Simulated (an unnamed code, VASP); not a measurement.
## SnS2 (Berndtite-2T): VASP beside the unnamed code

File INCAR:

```
PREC     = Accurate       # precision mode
ENCUT    = 520            # plane-wave cutoff, eV
EDIFF    = 1E-7           # SCF threshold, eV
ISMEAR   = 0              # smearing method
SIGMA    = 0.025          # smearing width, eV
LREAL    = F              # projectors in reciprocal space
LASPH    = T              # aspherical terms in the spheres
NELM     = 60             # most SCF steps
ALGO     = Normal         # electronic algorithm
ISIF     = 2              # what is computed and relaxed
LWAVE    = F              # write WAVECAR
LCHARG   = F              # write CHGCAR
GGA      = PE             # functional
NBANDS   = 20             # bands
```

File KPOINTS:

```
regular mesh
0
Gamma
  8 8 5
```

File POSCAR:

```
SnS2
1.0
    3.6390000000      0.0000000000      0.0000000000
   -1.8195000000      3.1514664444      0.0000000000
    0.0000000000      0.0000000000      5.8680000000
Sn S
1 2
Direct
    0.0000000000      0.0000000000      0.0000000000
    0.6666666667      0.3333333333      0.7500000000
    0.3333333333      0.6666666667      0.2500000000
```

The input input.yaml:

```yaml
crystal:
  lattice:
    - [3.639, 0.0, 0.0]
    - [-1.8195, 3.1514664444, 0.0]
    - [0.0, 0.0, 5.868]
  atoms:
    - { symbol: Sn, position: [0.0, 0.0, 0.0] }
    - { symbol: S, position: [0.6666666667, 0.3333333333, 0.75] }
    - { symbol: S, position: [0.3333333333, 0.6666666667, 0.25] }
hamiltonian:
  xc: pbe
  pseudopotentials: { kind: paw }
kpoints:
  mp_grid: { grid: [8, 8, 5] }
scf:
  occupations: { method: gaussian, width: 0.025 }
output:
  forces: true
  stress: true
  eigenvalues: true
```

Alike in both runs: task single point; functional PBE; k mesh 8 × 8 × 5; occupations gaussian, width 0.025 eV; no spin polarisation.

|  | VASP | unnamed code |
| --- | --- | --- |
| version | VASP 6.6.1 | unnamed code |
| potentials or method | VASP PAW PBE potentials, release 64 (Sn_d, S) | unnamed-code PAW |
| plane-wave cutoff (eV) | 520 | 420 |
| valence electrons in the cell | 26 | 26 |

VASP gave:

| Quantity | Value |
| --- | --- |
| gap on the k mesh at the Fermi level (eV) | 1.48 |
| least direct gap on the mesh (eV) | 1.95 |
| pressure (GPa) | 4.2 |
| largest component of the traceless stress (GPa) | 0.23 |
| rms of the force components (eV/Å) | 0.114 |

Estimate the unnamed code's values.

gap on the k mesh at the Fermi level (eV): 1.46; least direct gap on the mesh (eV): 1.95; pressure (GPa): 4.3; largest component of the traceless stress (GPa): 0.26; rms of the force components (eV/Å): 0.117.

Atom by atom the forces differ by 0.004 eV/Å (rms over components).

Caveats: spin-orbit coupling is left out, which moves the levels of the heavy elements; this functional lacks dispersion, which binds the layers, so the pressure and a relaxed spacing across them are unreliable; an odd mesh through Γ misses points on the zone boundary, where band edges often lie (VASP); odd divisions of the mesh miss points on the zone boundary, where band edges often lie, so the gap on the mesh can be too wide (unnamed code).

Cost of the runs:

|  | VASP | unnamed code |
| --- | --- | --- |
| wall time | not given | 7 s |
| run on | 1 core | 2 threads |
| processor | Intel Xeon Platinum 8259CL (Skylake/Cascade Lake) | Intel Xeon at 2.5 GHz (Skylake/Cascade Lake) |
| launch command | `mpirun -np 1 vasp_std > vasp.out` | `dft run input.yaml --threads 2 --pin off --max-ram 5632MiB --backend cpu --events-out ev --progress --plain --runs-dir out` |

Each run was timed once on a shared host, so it is rough. A time includes anything else that the run computed. The unnamed code was a development build. These times show the scale of the cost.
